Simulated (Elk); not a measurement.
**ZrSeS under changes of volume**

One of the cells (25.311 Å³/atom); the others are scaled copies at fixed shape and fractional positions:

```xyz
3
Lattice="3.7500 0.0000 0.0000 -1.8750 3.2476 0.0000 0.0000 0.0000 6.2348" Properties=species:S:1:pos:R:3 pbc="T T T"
Zr    0.0000    0.0000    0.0780
Se    1.8750    1.0825    4.6972
S     0.0000    2.1651    1.4596
```

The cell comes from a database or a generator and needn't be the stable form of this composition.

```yaml
Program: Elk 11.2.3 (patched build)
Functional: PBEsol
Potentials_or_basis: APW+lo converged
rgkmax: 10
k_mesh: 8 × 8 × 5
Occupations: fermi-dirac, width 0.05 eV
Spin: no spin polarisation
```

| volume (Å³/atom) | energy over the lowest point (meV/atom) | gap on the mesh (eV) | largest force (eV/Å) |
| --- | --- | --- | --- |
| 23.792 | 6.35 | 0.56 | 0.653 |
| 24.298 | ? | ? | ? |
| 24.804 | 0.00 | 0.62 | 0.146 |
| 25.311 | 5.15 | 0.65 | 0.170 |
| 25.817 | 15.11 | 0.67 | 0.374 |
| 26.323 | 29.41 | 0.69 | 0.564 |
| 26.829 | 47.60 | 0.71 | 0.741 |

Problem. What does the run at 24.298 Å³/atom give?

Solution. Energy over the lowest point 0.20 meV/atom; gap on the mesh 0.59 eV; largest force 0.390 eV/Å.

Worked out: A Birch-Murnaghan fit of order 3 (a polynomial in V^(-2/3)) to the other rows has its minimum at 24.57 Å³/atom with B0 = V·E''(V) = 86 GPa and B' = 4.1 at fixed shape and positions, which overstates the stiffness. It gives 0.20 meV/atom at 24.298 Å³/atom, against the run's 0.20. A straight line through the other rows of the gap, of slope 1.24 eV per unit of ln V, gives 0.59 eV, against the run's 0.59.

Energies are extrapolated to zero smearing.

Caveats: an odd mesh through Γ misses points on the zone boundary, where band edges often lie; this functional lacks dispersion, which binds the layers, so the pressure and a relaxed spacing across them are unreliable; forces at this basis size can be off by some per cent; some core charge leaks from the spheres. Spin-orbit coupling on Se, Zr is left out.

Cost: 7 timed runs behind this (PBEsol equation of state; inputs of 3 atoms) took 9.6 to 11 min of wall time each (median 10 min), on 4 threads of Arm Neoverse V2. Launch command: `OMP_NUM_THREADS=4 elk`. The hosts were shared with other jobs.
